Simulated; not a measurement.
Crystal: InGaAs2.

```
CELL_PARAMETERS angstrom
2.11442 1.22076 6.90051
-2.11442 1.22076 6.90051
0.00000 -2.44152 6.90051
ATOMIC_POSITIONS crystal
In 0.62486 0.62486 0.62486
As 0.49560 0.49560 0.49560
As 0.00475 0.00475 0.00475
Ga 0.12479 0.12479 0.12479
```

The cell comes from a database or a generator and needn't be the stable form of this composition.

Base run:

| Item | Value |
| --- | --- |
| Program | unnamed code |
| Functional | HSE06 |
| Potentials or basis | built-in PAW |
| Cutoff | 420 eV (not typed: the program's choice for these potentials) |
| k mesh | 6 × 6 × 6 |
| Occupations | fermi-dirac, width 0.05 eV |
| Spin | no spin polarisation |

Its results: band gap on the k mesh 0.21 eV, direct; pressure -2.2 GPa; largest force 0.013 eV/Å.

**Question.** The run is repeated on the same cell with these changes: functional from HSE06 to PBE0. What comes out?

**Answer.** Band gap on the k mesh 0.72 eV, direct; pressure -2.5 GPa; largest force 0.021 eV/Å.

Caveats: spin-orbit coupling is left out, which moves the levels of the heavy elements; the PAW data sets come from PBE, with cores solved anew for the run's functional, which leaves a small shift of forces and pressure; the thresholds are loose for stress.

Wall-clock times with 4 atoms in the input: PBE0 single point, 64 s; HSE06 band structure, 4.2 min. They ran on one NVIDIA H100 GPU, with 2 threads of AMD EPYC 7R13 (Zen 3). This isn't a like-for-like benchmark. The hosts were shared with other jobs. The program was a development build.
